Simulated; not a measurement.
**Molecular dynamics of ZrO2**

The input (input.yaml):

```yaml
accuracy: low
crystal:
  lattice:
    - [5.065, 0.0, 0.0]
    - [0.0, 5.065, 0.0]
    - [0.0, 0.0, 5.065]
  atoms:
    - { symbol: Zr, position: [0.0, 0.0, 0.0] }
    - { symbol: O, position: [0.25, 0.25, 0.25] }
    - { symbol: O, position: [0.75, 0.75, 0.75] }
    - { symbol: Zr, position: [0.5, 0.5, 0.0] }
    - { symbol: O, position: [0.75, 0.75, 0.25] }
    - { symbol: O, position: [0.25, 0.25, 0.75] }
    - { symbol: Zr, position: [0.5, 0.0, 0.5] }
    - { symbol: O, position: [0.75, 0.25, 0.75] }
    - { symbol: O, position: [0.25, 0.75, 0.25] }
    - { symbol: Zr, position: [0.0, 0.5, 0.5] }
    - { symbol: O, position: [0.25, 0.75, 0.75] }
    - { symbol: O, position: [0.75, 0.25, 0.25] }
basis:
  ecutwfc: 420.0
kpoints:
  mp_grid: { grid: [3, 3, 3] }
hamiltonian:
  xc: pbesol
  pseudopotentials: { kind: paw, paw: { folder: soft_1 } }
scf:
  occupations: { method: fermi_dirac, width: 0.36 }
  lower_state_search: "off"
md:
  timestep: 1
  n_steps: 260
  ensemble: nvt_langevin
  temperature: 300.0
  initial_velocities: maxwell_boltzmann
  seed: 55655
  friction: 0.02
  temperature_schedule: [{ n_steps: 260, end_temperature: 4200.0 }]
```

Run as:

```bash
$ dft run input.yaml --threads 1 --pin off --max-ram 3072MiB --backend cpu --events-out ev --progress --plain --runs-dir out
```

It starts from a structure without forces on its atoms.

Output, in part (step lines):

```
md step     0: t =     0.00 fs  T =   275.0 K (target 300.0 K)  F+E_penalty+E_count = -21022.63104486 eV  E_kin = 0.426558 eV  (10 SCF iters)
md step     1: t =     1.00 fs  T =   278.2 K (target 307.5 K)  F+E_penalty+E_count = -21022.62825143 eV  E_kin = 0.431471 eV  (7 SCF iters)
md step     2: t =     2.00 fs  T =   259.9 K (target 322.5 K)  F+E_penalty+E_count = -21022.62028068 eV  E_kin = 0.403180 eV  (7 SCF iters)
md step     3: t =     3.00 fs  T =   243.8 K (target 337.5 K)  F+E_penalty+E_count = -21022.60782055 eV  E_kin = 0.378141 eV  (7 SCF iters)
md step     4: t =     4.00 fs  T =   221.0 K (target 352.5 K)  F+E_penalty+E_count = -21022.59177751 eV  E_kin = 0.342766 eV  (7 SCF iters)
md step     5: t =     5.00 fs  T =   219.3 K (target 367.5 K)  F+E_penalty+E_count = -21022.57339718 eV  E_kin = 0.340216 eV  (5 SCF iters)
md step     6: t =     6.00 fs  T =   203.2 K (target 382.5 K)  F+E_penalty+E_count = -21022.55322684 eV  E_kin = 0.315198 eV  (5 SCF iters)
md step     7: t =     7.00 fs  T =   197.9 K (target 397.5 K)  F+E_penalty+E_count = -21022.53122139 eV  E_kin = 0.306956 eV  (5 SCF iters)
[... lines left out ...]
md step   258: t =   258.00 fs  T =  5806.3 K (target 4162.5 K)  F+E_penalty+E_count = -21018.56252580 eV  E_kin = 9.006322 eV  (5 SCF iters)
md step   259: t =   259.00 fs  T =  5615.0 K (target 4177.5 K)  F+E_penalty+E_count = -21018.37124150 eV  E_kin = 8.709465 eV  (5 SCF iters)
md step   260: t =   260.00 fs  T =  5431.3 K (target 4192.5 K)  F+E_penalty+E_count = -21018.11588663 eV  E_kin = 8.424633 eV  (7 SCF iters)
```

The steps, from the saved trajectory:

| time (fs) | T (K) | potential energy less start (eV) |
| --- | --- | --- |
| 0.0 | 275 | 0.000 |
| 8.0 | 161 | 0.123 |
| 16.0 | 222 | 0.207 |
| 24.0 | 387 | 0.126 |
| 32.0 | 331 | 0.139 |
| 40.0 | 495 | 0.224 |
| 48.0 | 482 | 0.356 |
| 56.0 | 422 | 0.516 |
| 64.0 | 601 | 0.502 |
| 72.0 | 751 | 0.599 |
| 80.0 | 662 | 0.805 |
| 88.0 | 1103 | 1.098 |
| 96.0 | 994 | 1.242 |
| 104.0 | 1456 | 1.023 |
| 112.0 | 1333 | 0.898 |
| 120.0 | 1078 | 1.455 |
| 128.0 | 1624 | 1.897 |
| 136.0 | 1657 | 1.990 |
| 144.0 | 2029 | 1.965 |
| 152.0 | 1680 | 2.697 |
| 160.0 | 1286 | 3.381 |
| 168.0 | 1512 | 2.964 |
| 176.0 | 3031 | 2.201 |
| 184.0 | 2935 | 2.628 |
| 192.0 | 3450 | 4.015 |
| 200.0 | 4153 | 3.671 |
| 208.0 | 4522 | 3.321 |
| 216.0 | 2550 | 4.775 |
| 224.0 | 3147 | 3.647 |
| 232.0 | 3476 | 3.754 |
| 240.0 | 4590 | 4.719 |
| 248.0 | 4361 | 4.529 |
| 256.0 | 5454 | 3.923 |

All steps were run. The schedule's set-point averaged 3225 K over the second half and the system 3113 K. A run of 0.26 ps of so small a system gives no equilibrium averages. Limits of this set-up: PAW files made for another functional, low accuracy level.

Mean squared displacements from the first frame to the last, about the centre of mass: Zr 0.04 Å², O 0.43 Å².

Last frame:

```xyz
12
Lattice="5.0650 0.0000 0.0000 0.0000 5.0650 0.0000 0.0000 0.0000 5.0650" Properties=species:S:1:pos:R:3
Zr 0.237 -0.145 0.150
O 1.410 1.394 1.337
O 3.584 4.633 4.412
Zr 2.687 2.487 -0.105
O 4.453 3.990 1.913
O 1.724 0.931 4.163
Zr 2.615 0.120 2.506
O 4.588 1.901 4.426
O 1.694 3.676 1.304
Zr 0.122 2.326 2.561
O 1.042 3.901 3.690
O 3.890 1.537 1.611
```

Time of the run: 35 min on 1 thread of Arm Neoverse V2, on a shared host, peak memory 0.47 GiB.
